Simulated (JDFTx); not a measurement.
# CoO (Fm-3m) in JDFTx: reference runs

Aim: a first look at CoO with PBEsol, on the cell as given and on a disturbed one, then over a range of volumes.

Program: JDFTx 1.7.0 (patched build). These are calculated values, not measurements. Logs are shortened: lines on timing, memory, paths and dates and some standing lists are left out, and cuts for length are marked. The log counts tension as positive stress, the text compression.

### Step 1. Starting point

It takes space group Fm-3m (No. 225, cubic). Conventional cell: a = 4.263 Å, b = 4.263 Å, c = 4.263 Å, α = 90.00°, β = 90.00°, γ = 90.00°. Around Co (site symmetry m-3m) lie 6 O at 2.13 Å. Around O (site symmetry m-3m) lie 6 Co at 2.13 Å.

### Step 2. Equation of state, PBEsol, collinear spin, ferromagnetic start, 9.10 Å³/atom (volume scaled by 0.94)

Contents of CoO.in:

```
lattice \
    0.0000000000     3.9457250760     3.9457250760 \
    3.9457250760     0.0000000000     3.9457250760 \
    3.9457250760     3.9457250760     0.0000000000
coords-type Lattice
ion Co     0.0000000000     0.0000000000     0.0000000000 1
ion O      0.5000000000     0.5000000000     0.5000000000 1

ion-species pseudo/Co.upf
ion-species pseudo/O.upf
elec-cutoff 48 384
elec-ex-corr gga-PBEsol
kpoint-folding 11 11 11
elec-smearing Fermi 0.0018374661
elec-n-bands 19
spintype z-spin
initial-magnetic-moments Co 2
elec-initial-magnetization 2 no
electronic-SCF nIterations 100 energyDiffThreshold 1e-09
electronic-minimize nIterations 30 energyDiffThreshold 1e-7
forces-output-coords Cartesian

dump-name run.$VAR
dump End Ecomponents EigStats BandEigs Kpoints Forces Stress
```

Potentials or basis: PseudoDojo-SR-PBEsol-0.4.1-standard with smoothed tails.

Command:

```sh
jdftx -c 1 -i CoO.in -o CoO.out
```

Output:

```text
*************** JDFTx 1.7.0 (patched build) ***************

[... 9 lines left out ...]
---------- Initializing the Grid ----------
R =
[            0      3.94573      3.94573  ]
[      3.94573            0      3.94573  ]
[      3.94573      3.94573            0  ]
unit cell volume = 122.86
G =
[  -0.796202   0.796202   0.796202  ]
[   0.796202  -0.796202   0.796202  ]
[   0.796202   0.796202  -0.796202  ]
Minimum fftbox size, Smin = [  52  52  52  ]
Chosen fftbox size, S = [  54  54  54  ]

---------- Initializing tighter grid for wavefunction operations ----------
R =
[            0      3.94573      3.94573  ]
[      3.94573            0      3.94573  ]
[      3.94573      3.94573            0  ]
unit cell volume = 122.86
G =
[  -0.796202   0.796202   0.796202  ]
[   0.796202  -0.796202   0.796202  ]
[   0.796202   0.796202  -0.796202  ]
Minimum fftbox size, Smin = [  36  36  36  ]
Chosen fftbox size, S = [  36  36  36  ]

---------- Exchange Correlation functional ----------
Initalized PBEsol GGA exchange.
Initalized PBEsol GGA correlation.

---------- Setting up pseudopotentials ----------
Width of ionic core gaussian charges (only for fluid interactions / plotting) set to 0

Reading pseudopotential file 'pseudo/Co.upf':
  'Co' pseudopotential, 'PBESOL' functional
  Generated using ONCVPSP code by D. R. Hamann
  17 valence electrons, 4 orbitals, 6 projectors, 1001 radial grid points, with lMax = 2
    3S    l: 0   occupation:  2.0   eigenvalue: -3.753490
    3P    l: 1   occupation:  6.0   eigenvalue: -2.407467
    3D    l: 2   occupation:  7.0   eigenvalue: -0.302441
    4S    l: 0   occupation:  2.0   eigenvalue: -0.201732
  Core radius for overlap checks: 1.60 bohrs.

Reading pseudopotential file 'pseudo/O.upf':
  'O' pseudopotential, 'PBESOL' functional
  Generated using ONCVPSP code by D. R. Hamann
  6 valence electrons, 2 orbitals, 5 projectors, 936 radial grid points, with lMax = 2
    2S    l: 0   occupation:  2.0   eigenvalue: -0.874950
    2P    l: 1   occupation:  4.0   eigenvalue: -0.329796
  Core radius for overlap checks: 1.39 bohrs.

Initialized 2 species with 2 total atoms.

Folded 1 k-points by 11x11x11 to 1331 k-points.

---------- Setting up k-points, bands, fillings ----------
Reduced to 56 k-points under symmetry.
Computing the number of bands and number of electrons
Calculating initial fillings.
nElectrons:  23.000000   nBands: 19   nStates: 112

----- Setting up reduced wavefunction bases (one per k-point) -----
average nbasis = 1951.380 , ideal nbasis = 1951.490

---------- Setting up ewald sum ----------
Optimum gaussian width for ewald sums = 1.792080 bohr.
Real space sum over 1331 unit cells with max indices [  5  5  5  ]
Reciprocal space sum over 2197 terms with max indices [  6  6  6  ]

---------- Allocating electronic variables ----------
Initializing wave functions:  linear combination of atomic orbitals
Note: number of bands (19) exceeds available atomic orbitals (14)
Co (M=2) pseudo-atom majority spin occupations:   s ( 1 0.5 )  p ( 3 )  d ( 5 )
Co (M=2) pseudo-atom minority spin occupations:   s ( 1 0 )  p ( 3 )  d ( 3.5 )
O pseudo-atom occupations:   s ( 2 )  p ( 4 )
	FillingsUpdate:  mu: +1.198943793  nElectrons: 23.000000  magneticMoment: [ Abs: 0.14730  Tot: +0.14643 ]
LCAOMinimize: Iter:   0  F: -149.7576996313608220  |grad|_K:  1.935e-02  alpha:  1.000e+00
	FillingsUpdate:  mu: +1.158443456  nElectrons: 23.000000  magneticMoment: [ Abs: 0.13329  Tot: +0.13329 ]
LCAOMinimize: Iter:   1  F: -155.0953631609644674  |grad|_K:  1.578e-02  alpha:  3.193e-01  linmin: -1.874e-01  cgtest:  5.163e-01
	FillingsUpdate:  mu: +0.612654816  nElectrons: 23.000000  magneticMoment: [ Abs: 2.01588  Tot: +2.01588 ]
[... 27 lines of inner loops ...]
LCAOMinimize: Iter:  12  F: -158.3367066581045322  |grad|_K:  5.440e-06  alpha:  2.761e-01  linmin: -9.022e-06  cgtest: -5.280e-04
	FillingsUpdate:  mu: +0.578798233  nElectrons: 23.000000  magneticMoment: [ Abs: 2.87179  Tot: +2.86246 ]
LCAOMinimize: Iter:  13  F: -158.3367071393978165  |grad|_K:  1.190e-06  alpha:  8.051e-01  linmin:  1.234e-03  cgtest: -5.125e-03
LCAOMinimize: Converged (|Delta F|<1.000000e-06 for 2 iters).

-------- Electronic minimization -----------
Will mix electronic density at each iteration.
	FillingsUpdate:  mu: +0.578798233  nElectrons: 23.000000  magneticMoment: [ Abs: 2.87179  Tot: +2.86246 ]
	FillingsUpdate:  mu: +0.576889726  nElectrons: 23.000000  magneticMoment: [ Abs: 2.87179  Tot: +2.86246 ]
SCF: Cycle:  0   F: -158.359941459262870   dF: -2.323e-02   |Residual|: 7.416e-02   |deigs|: 7.436e-02
	FillingsUpdate:  mu: +0.560796392  nElectrons: 23.000000  magneticMoment: [ Abs: 2.87489  Tot: +2.85992 ]
SCF: Cycle:  1   F: -158.362466206398693   dF: -2.525e-03   |Residual|: 1.896e-02   |deigs|: 1.650e-02
	FillingsUpdate:  mu: +0.562222001  nElectrons: 23.000000  magneticMoment: [ Abs: 2.85378  Tot: +2.83837 ]
SCF: Cycle:  2   F: -158.362568126282156   dF: -1.019e-04   |Residual|: 1.741e-02   |deigs|: 2.553e-03
	FillingsUpdate:  mu: +0.561537968  nElectrons: 23.000000  magneticMoment: [ Abs: 2.87518  Tot: +2.86027 ]
SCF: Cycle:  3   F: -158.362692294688770   dF: -1.242e-04   |Residual|: 5.233e-03   |deigs|: 1.084e-03
	FillingsUpdate:  mu: +0.561946869  nElectrons: 23.000000  magneticMoment: [ Abs: 2.88783  Tot: +2.87075 ]
SCF: Cycle:  4   F: -158.362697097280801   dF: -4.803e-06   |Residual|: 1.696e-03   |deigs|: 3.980e-04
	FillingsUpdate:  mu: +0.561948960  nElectrons: 23.000000  magneticMoment: [ Abs: 2.88848  Tot: +2.87137 ]
SCF: Cycle:  5   F: -158.362697099264579   dF: -1.984e-09   |Residual|: 1.001e-03   |deigs|: 1.358e-04
	FillingsUpdate:  mu: +0.561955992  nElectrons: 23.000000  magneticMoment: [ Abs: 2.88559  Tot: +2.86881 ]
SCF: Cycle:  6   F: -158.362697360593870   dF: -2.613e-07   |Residual|: 3.234e-04   |deigs|: 1.759e-03
	FillingsUpdate:  mu: +0.562004810  nElectrons: 23.000000  magneticMoment: [ Abs: 2.88499  Tot: +2.86819 ]
SCF: Cycle:  7   F: -158.362697386148596   dF: -2.555e-08   |Residual|: 1.148e-04   |deigs|: 7.734e-04
	FillingsUpdate:  mu: +0.561992061  nElectrons: 23.000000  magneticMoment: [ Abs: 2.88522  Tot: +2.86843 ]
SCF: Cycle:  8   F: -158.362697391458170   dF: -5.310e-09   |Residual|: 5.426e-05   |deigs|: 1.701e-04
	FillingsUpdate:  mu: +0.561989906  nElectrons: 23.000000  magneticMoment: [ Abs: 2.88514  Tot: +2.86836 ]
SCF: Cycle:  9   F: -158.362697391957994   dF: -4.998e-10   |Residual|: 1.666e-05   |deigs|: 8.917e-05
	FillingsUpdate:  mu: +0.561991706  nElectrons: 23.000000  magneticMoment: [ Abs: 2.88511  Tot: +2.86833 ]
SCF: Cycle: 10   F: -158.362697392080150   dF: -1.222e-10   |Residual|: 3.469e-06   |deigs|: 6.014e-05
SCF: Converged (|Delta E|<1.000000e-09 for 2 iters).

Setting wave functions to eigenvectors of Hamiltonian

# Stress tensor in Cartesian coordinates [Eh/a0^3]:
[  2.16601e-05            0            0  ]
[            0  2.16601e-05            0  ]
[            0            0  2.16601e-05  ]

# Ionic positions in lattice coordinates:
ion Co   0.000000000000000   0.000000000000000   0.000000000000000 1
ion O   0.500000000000000   0.500000000000000   0.500000000000000 1

# Forces in Cartesian coordinates:
force Co  -0.000000000000000   0.000000000000000   0.000000000000000 1
force O  -0.000000000000000  -0.000000000000000   0.000000000000000 1

# Energy components:
   Eewald =     -108.4962617524653581
       EH =       44.2803607723570209
     Eloc =     -130.4710361338959501
      Enl =      -21.8379238306390135
      Exc =      -31.9704072467868734
 Exc_core =       10.9079079821543878
       KE =       79.2257966192923959
-------------------------------------
     Etot =     -158.3615635899833762
       TS =        0.0011338020967673
-------------------------------------
        F =     -158.3626973920801504

IonicMinimize: Iter:   0  F: -158.362697392080150  |grad|_K:  1.207e-41
IonicMinimize: Converged (|grad|_K<1.000000e-04).

#--- Lowdin population analysis ---
# oxidation-state Co +1.087
# magnetic-moments Co +2.483
# oxidation-state O -0.961
# magnetic-moments O +0.392

Dumping 'run.eigStats' ...
	eMin: -2.981757 at state 0 ( [ +0.000000 +0.000000 +0.000000 ] spin 1 )
	HOMO: +0.561561 at state 83 ( [ +0.000000 +0.272727 -0.454545 ] spin -1 )
	mu  : +0.561992
	LUMO: +0.562071 at state 101 ( [ +0.090909 +0.272727 -0.181818 ] spin -1 )
	eMax: +1.643933 at state 86 ( [ +0.000000 +0.363636 +0.363636 ] spin -1 )
	HOMO-LUMO gap: +0.000510
	Optical gap  : +0.000676 at state 101 ( [ +0.090909 +0.272727 -0.181818 ] spin -1 )
Done!
```

It took 82 s on 1 thread of AMD EPYC 9R45 (Zen 5), shared host; peak memory 0.22 GiB.

Results:

- Free energy: -4309.2685 eV
- Pressure: -0.6 GPa
- Band gap on the k mesh: none (metal or under the smearing width)
- Net moment: 2.87 μB per cell
- Absolute moment: 2.89 μB per cell
- Site moments: Co +2.48; O +0.39 μB
- Loewdin charges: Co +1.09; O -0.96 e

Caveat: a cell with one magnetic atom can't hold antiferromagnetic order, which such compounds often take; semilocal functionals often make such compounds metallic where correlation or magnetic order opens a gap, which also shifts bond lengths.

### Step 3. Equation of state, PBEsol, collinear spin, ferromagnetic start, 9.30 Å³/atom (volume scaled by 0.96)

Changes to CoO.in since step 2:

```diff
@@ -1,5 +1,5 @@
 lattice \
-    0.0000000000     3.9457250760     3.9457250760 \
-    3.9457250760     0.0000000000     3.9457250760 \
-    3.9457250760     3.9457250760     0.0000000000
+    0.0000000000     3.9735127879     3.9735127879 \
+    3.9735127879     0.0000000000     3.9735127879 \
+    3.9735127879     3.9735127879     0.0000000000
 coords-type Lattice
```

Potentials or basis: PseudoDojo-SR-PBEsol-0.4.1-standard with smoothed tails.

Command:

```sh
jdftx -c 1 -i CoO.in -o CoO.out
```

It took 89 s on 1 thread of AMD EPYC 9R45 (Zen 5), shared host; peak memory 0.23 GiB.

The run converged. Its results:

```yaml
Free_energy: -4309.2626 eV
Pressure: -4.4 GPa
Band_gap_on_the_k_mesh: none (metal or under the smearing width)
Net_moment: 2.92 μB per cell
Absolute_moment: 2.94 μB per cell
Site_moments: Co +2.52; O +0.41 μB
Loewdin_charges: Co +1.09; O -0.97 e
```

Caveat: a cell with one magnetic atom can't hold antiferromagnetic order, which such compounds often take; semilocal functionals often make such compounds metallic where correlation or magnetic order opens a gap, which also shifts bond lengths.

### Step 4. Equation of state, PBEsol, collinear spin, ferromagnetic start, 9.49 Å³/atom (volume scaled by 0.98)

Changes to CoO.in since step 3:

```diff
@@ -1,5 +1,5 @@
 lattice \
-    0.0000000000     3.9735127879     3.9735127879 \
-    3.9735127879     0.0000000000     3.9735127879 \
-    3.9735127879     3.9735127879     0.0000000000
+    0.0000000000     4.0009171903     4.0009171903 \
+    4.0009171903     0.0000000000     4.0009171903 \
+    4.0009171903     4.0009171903     0.0000000000
 coords-type Lattice
```

Command:

```sh
jdftx -c 1 -i CoO.in -o CoO.out
```

Run time: 88 s. Hardware: 1 thread of AMD EPYC 9R45 (Zen 5), shared host; peak memory 0.23 GiB.

The run converged. Its results:

```
Free energy            : -4309.2479 eV
Pressure               : -7.8 GPa
Band gap on the k mesh : none (metal or under the smearing width)
Net moment             : 2.96 μB per cell
Absolute moment        : 2.98 μB per cell
Site moments           : Co +2.56; O +0.41 μB
Loewdin charges        : Co +1.10; O -0.97 e
```

Caveat: a cell with one magnetic atom can't hold antiferromagnetic order, which such compounds often take; semilocal functionals often make such compounds metallic where correlation or magnetic order opens a gap, which also shifts bond lengths.

### Step 5. Equation of state, PBEsol, collinear spin, ferromagnetic start, 9.68 Å³/atom

Changes to CoO.in since step 4:

```diff
@@ -1,5 +1,5 @@
 lattice \
-    0.0000000000     4.0009171903     4.0009171903 \
-    4.0009171903     0.0000000000     4.0009171903 \
-    4.0009171903     4.0009171903     0.0000000000
+    0.0000000000     4.0279512346     4.0279512346 \
+    4.0279512346     0.0000000000     4.0279512346 \
+    4.0279512346     4.0279512346     0.0000000000
 coords-type Lattice
```

Command:

```sh
jdftx -c 1 -i CoO.in -o CoO.out
```

Wall time 93 s (1 thread of AMD EPYC 9R45 (Zen 5), shared host); peak memory 0.24 GiB.

Results (log left out):

```
Free energy            : -4309.2251 eV
Pressure               : -11.1 GPa
Band gap on the k mesh : none (metal or under the smearing width)
Net moment             : 2.98 μB per cell
Absolute moment        : 3.00 μB per cell
Site moments           : Co +2.57; O +0.42 μB
Loewdin charges        : Co +1.10; O -0.98 e
```

Caveat: a cell with one magnetic atom can't hold antiferromagnetic order, which such compounds often take; semilocal functionals often make such compounds metallic where correlation or magnetic order opens a gap, which also shifts bond lengths.

### Step 6. Equation of state, PBEsol, collinear spin, ferromagnetic start, 9.88 Å³/atom (volume scaled by 1.02)

Changes to CoO.in since step 5:

```diff
@@ -1,5 +1,5 @@
 lattice \
-    0.0000000000     4.0279512346     4.0279512346 \
-    4.0279512346     0.0000000000     4.0279512346 \
-    4.0279512346     4.0279512346     0.0000000000
+    0.0000000000     4.0546271857     4.0546271857 \
+    4.0546271857     0.0000000000     4.0546271857 \
+    4.0546271857     4.0546271857     0.0000000000
 coords-type Lattice
```

Potentials or basis: PseudoDojo-SR-PBEsol-0.4.1-standard with smoothed tails.

Command:

```sh
jdftx -c 1 -i CoO.in -o CoO.out
```

Wall time 1.8 min (1 thread of AMD EPYC 9R45 (Zen 5), shared host); peak memory 0.24 GiB.

It converged, with:

* Free energy: -4309.1947 eV
* Pressure: -14.1 GPa
* Band gap on the k mesh: none (metal or under the smearing width)
* Net moment: 2.99 μB per cell
* Absolute moment: 3.01 μB per cell
* Site moments: Co +2.58; O +0.42 μB
* Loewdin charges: Co +1.11; O -0.98 e

Caveat: a cell with one magnetic atom can't hold antiferromagnetic order, which such compounds often take; semilocal functionals often make such compounds metallic where correlation or magnetic order opens a gap, which also shifts bond lengths.

### Step 7. Equation of state, PBEsol, collinear spin, ferromagnetic start, 10.07 Å³/atom (volume scaled by 1.04)

Changes to CoO.in since step 6:

```diff
@@ -1,5 +1,5 @@
 lattice \
-    0.0000000000     4.0546271857     4.0546271857 \
-    4.0546271857     0.0000000000     4.0546271857 \
-    4.0546271857     4.0546271857     0.0000000000
+    0.0000000000     4.0809566714     4.0809566714 \
+    4.0809566714     0.0000000000     4.0809566714 \
+    4.0809566714     4.0809566714     0.0000000000
 coords-type Lattice
```

Command:

```sh
jdftx -c 1 -i CoO.in -o CoO.out
```

It took 1.8 min on 1 thread of AMD EPYC 9R45 (Zen 5), shared host; peak memory 0.24 GiB.

The run converged. Its results:

- Free energy: -4309.1573 eV
- Pressure: -16.8 GPa
- Band gap on the k mesh: none (metal or under the smearing width)
- Net moment: 3.00 μB per cell
- Absolute moment: 3.02 μB per cell
- Site moments: Co +2.59; O +0.41 μB
- Loewdin charges: Co +1.11; O -0.98 e

Caveat: a cell with one magnetic atom can't hold antiferromagnetic order, which such compounds often take; semilocal functionals often make such compounds metallic where correlation or magnetic order opens a gap, which also shifts bond lengths.

### Step 8. Equation of state, PBEsol, collinear spin, ferromagnetic start, 10.27 Å³/atom (volume scaled by 1.06)

Changes to CoO.in since step 7:

```diff
@@ -1,5 +1,5 @@
 lattice \
-    0.0000000000     4.0809566714     4.0809566714 \
-    4.0809566714     0.0000000000     4.0809566714 \
-    4.0809566714     4.0809566714     0.0000000000
+    0.0000000000     4.1069507269     4.1069507269 \
+    4.1069507269     0.0000000000     4.1069507269 \
+    4.1069507269     4.1069507269     0.0000000000
 coords-type Lattice
```

Command:

```sh
jdftx -c 1 -i CoO.in -o CoO.out
```

It took 2.1 min on 1 thread of AMD EPYC 9R45 (Zen 5), shared host; peak memory 0.25 GiB.

The run converged. Its results:

```
Free energy            : -4309.1137 eV
Pressure               : -19.3 GPa
Band gap on the k mesh : none (metal or under the smearing width)
Net moment             : 3.00 μB per cell
Absolute moment        : 3.02 μB per cell
Site moments           : Co +2.59; O +0.41 μB
Loewdin charges        : Co +1.11; O -0.98 e
```

Caveat: a cell with one magnetic atom can't hold antiferromagnetic order, which such compounds often take; semilocal functionals often make such compounds metallic where correlation or magnetic order opens a gap, which also shifts bond lengths.

### Step 9. Equation of state, PBEsol, collinear spin, ferromagnetic start

Potentials or basis: PseudoDojo-SR-PBEsol-0.4.1-standard with smoothed tails.

This step only gathers the single runs of the series.

Results:

```
Equilibrium volume : 9.08 Å³/atom (rough: see the caveat)
Bulk modulus       : 187 GPa (rough)
```

Energy against volume, from the lowest point:
```csv
volume (Å³/atom),energy (meV/atom)
9.103,0.00
9.297,2.98
9.490,10.31
9.684,21.72
9.878,36.92
10.071,55.60
10.265,77.39
```

Caveat: the minimum lies near or beyond the end of the volumes run; the fit is doubtful: noisy points or a state that changes with volume.

[end of part 1 of 2]
